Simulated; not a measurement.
Wanted: the native input for a run.

```yaml
Task: single point
Functional: r2SCANh
Potentials_or_basis: built-in PAW
Cutoff: "500 eV (not typed: the program's choice for these potentials)"
k_mesh: 4 × 4 × 2
Occupations: fermi-dirac, width 0.05 eV
Spin: no spin polarisation
```

Crystal: SiTe2.

```
Te Si
1.0
     3.80047    0.00000    0.00000
    -1.90024    3.29130    0.00000
     0.00000    0.00000    7.07909
Te Si
2 1
Cartesian
  1.9002 1.0971 1.6041
  0.0000 2.1942 5.4750
  0.0000 0.0000 0.0000
```

The cell comes from a database or a generator and needn't be the stable form of this composition.

These files were run (other wordings do the same):

input

```
crystal:
  lattice:
    - [3.8004703723, 0.0, 0.0]
    - [-1.9002351861, 3.2913038887, 0.0]
    - [0.0, 0.0, 7.0790864]
  atoms:
    - { symbol: Te, position: [0.6666666667, 0.3333333333, 0.2265916] }
    - { symbol: Te, position: [0.3333333333, 0.6666666667, 0.7734084] }
    - { symbol: Si, position: [0.0, 0.0, 0.0] }
hamiltonian:
  xc: r2scanh
  pseudopotentials: { kind: paw }
kpoints:
  mp_grid: { grid: [4, 4, 2] }
scf:
  occupations: { method: fermi_dirac, width: 0.05 }
output:
  forces: true
  stress: true
  eigenvalues: true
  write_density: true
  write_potential: true
  elf: true
  volumetric_format: npy
```

Results of the run:

The pressure is -0.1 GPa. The largest force is 0.153 eV/Å and the band gap on the k mesh is none (metal or under the smearing width).

Caveat: the k mesh is coarse (spacing up to 0.48 Å⁻¹), so the values aren't converged, least of all with exact exchange; the PAW data sets come from PBE, with cores solved anew for the run's functional, which leaves a small shift of forces and pressure; the thresholds are loose for stress.

Run time: 35 s on 1 × NVIDIA H100 80GB HBM3 with 2 threads of AMD EPYC 7R13 Processor (Zen 3), with other jobs on the host, peak memory 1.9 GiB.
